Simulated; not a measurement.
**K2Al2O3F2: Field gradients at the nuclei**

The cell is a computed structure from the Materials Project (it need not be an observed phase), atoms as given.

```cif
data_K2Al2O3F2
_symmetry_space_group_name_H-M 'C2/m'
_symmetry_Int_Tables_number 12
_cell_length_a 11.3870
_cell_length_b 8.2862
_cell_length_c 6.1868
_cell_angle_alpha 90.000
_cell_angle_beta 91.263
_cell_angle_gamma 90.000
loop_
_atom_site_label
_atom_site_type_symbol
_atom_site_symmetry_multiplicity
_atom_site_Wyckoff_symbol
_atom_site_fract_x
_atom_site_fract_y
_atom_site_fract_z
K1 K 4 i 0.8418 0.0000 0.3302
K2 K 4 i 0.6016 0.0000 0.7441
Al Al 8 j 0.6253 0.2991 0.1448
O9 O 4 e 0.2500 0.7500 0.0000
O10 O 4 i 0.8779 0.0000 0.7668
O11 O 4 g 0.5000 0.2379 0.0000
F F 8 j 0.6314 0.1851 0.3860
```

One atom of each set is listed; the run and its k-mesh use a cell of 18 atoms with edges of 7.04, 7.04, 6.19 Å.

All values are calculated (DFT, r2SCAN, plane waves and PAW, scalar-relativistic, 500 eV cutoff, Γ-centred 4×4×4 k-points, Fermi–Dirac smearing 0.02 eV), not measured.

C_Q = eQV_zz/h, which is 24.18 MHz for Q = 1 b and V_zz = 10²¹ V/m²; η = (V_xx − V_yy)/V_zz.

39K: I = 3/2, Q = 60.30 mb; ²⁷Al: I = 5/2, Q = 146.6 mb; ¹⁷O: I = 5/2, Q = -25.58 mb. Nuclear quadrupole moments: year-2017 set (Pyykkö).

| site | atoms | first shell | V_zz (10²¹ V/m²) | η | C_Q (MHz) |
| --- | --- | --- | --- | --- | --- |
| K1 | 2 | 7 O at 2.72–3.52 Å, 4 F at 2.87–3.16 Å; also 6 Al at 3.41–3.66 Å, 1 K at 3.79 Å | -1.35 | 0.12 | -1.97 |
| K2 | 2 | 4 F at 2.72–3.15 Å, 5 O at 2.79–3.15 Å | 1.66 | 0.04 | 2.41 |
| Al | 4 | 3 O at 1.74–1.75 Å, 1 F at 1.77 Å | 2.54 | 0.12 | 9.00 |
| O9 | 2 | 2 Al at 1.74 Å, angle 180°; also 4 K at 3.08–3.09 Å | 4.04 | 0.31 | -2.50 |
| O10 | 2 | 2 Al at 1.75 Å, angle 144°; also 3 K at 2.72–3.26 Å | 3.50 | 0.25 | -2.16 |
| O11 | 2 | 2 Al at 1.74 Å, angle 146°; also 2 K at 2.79 Å | 3.68 | 0.19 | -2.28 |
| F | 4 | 1 Al at 1.77 Å; also 4 K at 2.72–3.16 Å | 5.66 | 0.04 | – |

At O10 and O11 V_zz runs parallel to the line that joins its two neighbours (within 5°) in each case. At K1 V_zz points along its shortest bond, to O (within 12°). At Al V_zz points along its one bond to F (within 5°).

F has no stable isotope with a ground-state quadrupole moment in the table, so no C_Q is given.

The largest force is 0.4 eV/Å, so the atoms aren't at the calculated equilibrium and relaxing them would move these values. With these PAW files V_zz is typically within 2 to 3 % of all-electron values, but misses above 10 % occur on Al.

Run time: the run behind this (18 atoms in its input) needed 1.7 min on one thread of Arm Neoverse V1, with a peak memory of 1.3 GiB. The command was `dft run input.yaml --threads 1 --pin off --max-ram 2560MiB --backend cpu --events-out ev --progress --plain --runs-dir out`. The host was shared, so the time is rough. The program was a development build.
